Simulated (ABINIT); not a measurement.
# BaO (Fm-3m) in ABINIT: notebook, part 2 of 2

ABINIT 10.8.3 (patched build). The steps go on from the part before.

## 4. Equation of state, PBE

run.abi

```
ndtset 7
getwfk -1
scalecart1 3*0.9795861087
scalecart2 3*0.9864848297
scalecart3 3*0.9932883884
scalecart4 3*1.0000000000
scalecart5 3*1.0066227096
scalecart6 3*1.0131594038
scalecart7 3*1.0196128224

pp_dirpath "./"
pseudos "Ba.GGA_PBE-dft.xml, O.GGA_PBE-dft.xml"

acell 3.8890872965 3.8890872965 3.8890872965 Angstrom
rprim
     0.0000000000     0.7071067812     0.7071067812
     0.7071067812     0.0000000000     0.7071067812
     0.7071067812     0.7071067812     0.0000000000
ntypat 2
znucl 56 8
natom 2
typat 1 2
xred
     0.0000000000     0.0000000000     0.0000000000
     0.5000000000     0.5000000000     0.5000000000

ecut 16.0
pawecutdg 32.0
pawxcdev 0

kptopt 1
ngkpt 8 8 8
nshiftk 1
shiftk 0.0 0.0 0.0

ixc 11

nband 12
occopt 3
tsmear 0.05 eV

nstep 100
tolvrs 1.0e-9

iomode 3
prtwf 1
prtden 0
prteig 0
prtebands 0
```

Potentials or basis: unnamed-code PAW PBE default generated set, frozen core.

Run with:

```console
> abinit run.abi > log 2>&1
```

run.abo:

```text
[... set-up lines left out ...]
 ETOT  1  -42.123493356625    -4.212E+01 9.689E-01 2.150E+01
 ETOT  2  -42.109109703039     1.438E-02 8.236E-02 2.233E+01
 ETOT  3  -42.076796293330     3.231E-02 2.390E-02 9.237E-01
 ETOT  4  -42.078373601331    -1.577E-03 3.048E-02 5.176E-01
 ETOT  5  -42.077314563967     1.059E-03 1.917E-02 1.438E-02
 ETOT  6  -42.077458692663    -1.441E-04 9.334E-03 1.321E-02
 ETOT  7  -42.077419647497     3.905E-05 1.223E-02 4.480E-04
 ETOT  8  -42.077420168713    -5.212E-07 5.749E-03 7.239E-05
 ETOT  9  -42.077420057804     1.109E-07 1.138E-02 1.354E-05
 ETOT 10  -42.077420024676     3.313E-08 2.797E-03 2.635E-07
 ETOT 11  -42.077420025660    -9.839E-10 4.808E-03 4.612E-08
 ETOT 12  -42.077420025778    -1.176E-10 9.563E-04 2.302E-08
 ETOT 13  -42.077420025744     3.423E-11 1.621E-03 1.138E-10
[... 1258 lines left out ...]
 Cartesian components of stress tensor (hartree/bohr^3)
  sigma(1 1)=  4.62149822E-05  sigma(3 2)=  0.00000000E+00
  sigma(2 2)=  4.62149822E-05  sigma(3 1)=  0.00000000E+00
  sigma(3 3)=  4.62149822E-05  sigma(2 1)=  0.00000000E+00

-Cartesian components of stress tensor (GPa)         [Pressure= -1.3597E+00 GPa]
- sigma(1 1)=  1.35969172E+00  sigma(3 2)=  0.00000000E+00
- sigma(2 2)=  1.35969172E+00  sigma(3 1)=  0.00000000E+00
- sigma(3 3)=  1.35969172E+00  sigma(2 1)=  0.00000000E+00

== END DATASET(S) ==============================================================
================================================================================

 -outvars: echo values of variables after computation  --------
            acell      7.3493098701E+00  7.3493098701E+00  7.3493098701E+00 Bohr
           etotal1    -4.2077420026E+01
           etotal2    -4.2078907433E+01
           etotal3    -4.2080000358E+01
           etotal4    -4.2080740002E+01
           etotal5    -4.2081166278E+01
           etotal6    -4.2081307442E+01
           etotal7    -4.2081192333E+01
            fcart1    -0.0000000000E+00 -0.0000000000E+00 -0.0000000000E+00
                      -0.0000000000E+00 -0.0000000000E+00 -0.0000000000E+00
            fcart2    -0.0000000000E+00 -0.0000000000E+00 -0.0000000000E+00
                      -0.0000000000E+00 -0.0000000000E+00 -0.0000000000E+00
            fcart3    -0.0000000000E+00 -0.0000000000E+00 -0.0000000000E+00
                      -0.0000000000E+00 -0.0000000000E+00 -0.0000000000E+00
            fcart4    -0.0000000000E+00 -0.0000000000E+00 -0.0000000000E+00
                      -0.0000000000E+00 -0.0000000000E+00 -0.0000000000E+00
            fcart5    -0.0000000000E+00 -0.0000000000E+00 -0.0000000000E+00
                      -0.0000000000E+00 -0.0000000000E+00 -0.0000000000E+00
            fcart6    -0.0000000000E+00 -0.0000000000E+00 -0.0000000000E+00
                      -0.0000000000E+00 -0.0000000000E+00 -0.0000000000E+00
            fcart7    -0.0000000000E+00 -0.0000000000E+00 -0.0000000000E+00
                      -0.0000000000E+00 -0.0000000000E+00 -0.0000000000E+00
            rprim1     0.0000000000E+00  6.9267198023E-01  6.9267198023E-01
[... 30 lines left out ...]
           strten6     3.2277363769E-06  3.2277363769E-06  3.2277363769E-06
                       0.0000000000E+00  0.0000000000E+00  0.0000000000E+00
           strten7     4.6214982190E-05  4.6214982190E-05  4.6214982190E-05
                       0.0000000000E+00  0.0000000000E+00  0.0000000000E+00
           xangst1     0.0000000000E+00  0.0000000000E+00  0.0000000000E+00
                       2.6938617990E+00  2.6938617990E+00  2.6938617990E+00
           xangst2     0.0000000000E+00  0.0000000000E+00  0.0000000000E+00
                       2.7128332817E+00  2.7128332817E+00  2.7128332817E+00
           xangst3     0.0000000000E+00  0.0000000000E+00  0.0000000000E+00
                       2.7315430681E+00  2.7315430681E+00  2.7315430681E+00
           xangst4     0.0000000000E+00  0.0000000000E+00  0.0000000000E+00
                       2.7500000000E+00  2.7500000000E+00  2.7500000000E+00
           xangst5     0.0000000000E+00  0.0000000000E+00  0.0000000000E+00
                       2.7682124514E+00  2.7682124514E+00  2.7682124514E+00
           xangst6     0.0000000000E+00  0.0000000000E+00  0.0000000000E+00
                       2.7861883605E+00  2.7861883605E+00  2.7861883605E+00
           xangst7     0.0000000000E+00  0.0000000000E+00  0.0000000000E+00
                       2.8039352616E+00  2.8039352616E+00  2.8039352616E+00
             xred      0.0000000000E+00  0.0000000000E+00  0.0000000000E+00
                       5.0000000000E-01  5.0000000000E-01  5.0000000000E-01
 Calculation completed.
```

Results:

- Equilibrium volume: 21.64 Å³/atom
- Bulk modulus: 69 GPa
- Pressure derivative of the bulk modulus: 4.6

Energy against volume, from the lowest point:
```
volume (Å³/atom)  energy (meV/atom)
          19.549              52.89
          19.965              32.65
          20.381              17.78
          20.797               7.72
          21.213               1.92
          21.629               0.00
          22.045               1.57
```

Caveat: pressures at fixed basis lie under the slope of the energies. Spin-orbit coupling is left out, which matters for the levels of Ba.

## 5. Summary

```csv
potentials or basis,cutoff (eV),fine-grid cutoff,V0 of scaled cells (Å³/atom),B0 (GPa)
SPMS NC PBE v1.0,1088,-,21.58,69
JTH PAW PBE v2.0,626,1224.51 eV,-,-
"unnamed-code PAW PBE default generated set, frozen core",435,870.764 eV,21.64,69
```

Alike in all rows: task equation of state; level PBE; no spin polarisation; cell as given; k mesh 8 × 8 × 8; smearing fermi-dirac 0.05 eV.

Caveats: pressures at fixed basis lie under the slope of the energies; this set's barium file shifts pressures by 1.5 GPa and gaps by 0.1 eV against other sets (some runs); the minimum lies near or beyond the end of the volumes run (some runs).

Absolute energies hang on the potentials; compare differences alone.
